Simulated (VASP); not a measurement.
MoSe2, 3 atoms in the cell. The cell holds a slab with vacuum, 3 atoms: a = 3.288 Å, b = 3.288 Å, c = 21.225 Å, α = 90.00°, β = 90.00°, γ = 120.00°. 

- Program: VASP 6.6.1
- Task: relaxation of cell and atoms
- Functional: r2SCAN
- Dispersion: rVV10
- Potentials or basis: VASP PAW PBE potentials, release 64 (Se, Mo_sv)
- Cutoff: 600 eV
- k mesh: 12 × 12 × 1
- Occupations: gaussian, width 0.03 eV
- Spin: no spin polarisation
- Further INCAR settings: ALGO = Normal; EDIFF = 1e-06; IBRION = 2; EDIFFG = -0.01; NSW = 90; ISIF = 3

Potentials or basis: VASP PAW PBE potentials, release 64 (Se, Mo_sv).

Run with:

```console
$ cat potpaw_PBE.64/Se/POTCAR potpaw_PBE.64/Mo_sv/POTCAR > POTCAR
$ mpirun -np 2 vasp_std > vasp.out
```

Hardware: 2 MPI ranks on Intel(R) Xeon(R) 6975P-C (Granite Rapids), with other jobs on the host.

Problem. Estimate the wall time of this run.

Solution. It took 78 min on 2 MPI ranks on Intel(R) Xeon(R) 6975P-C (Granite Rapids), on a shared host, peak memory 0.98 GiB a rank. Counts: scf iterations 254, k points 19, ion steps 10.
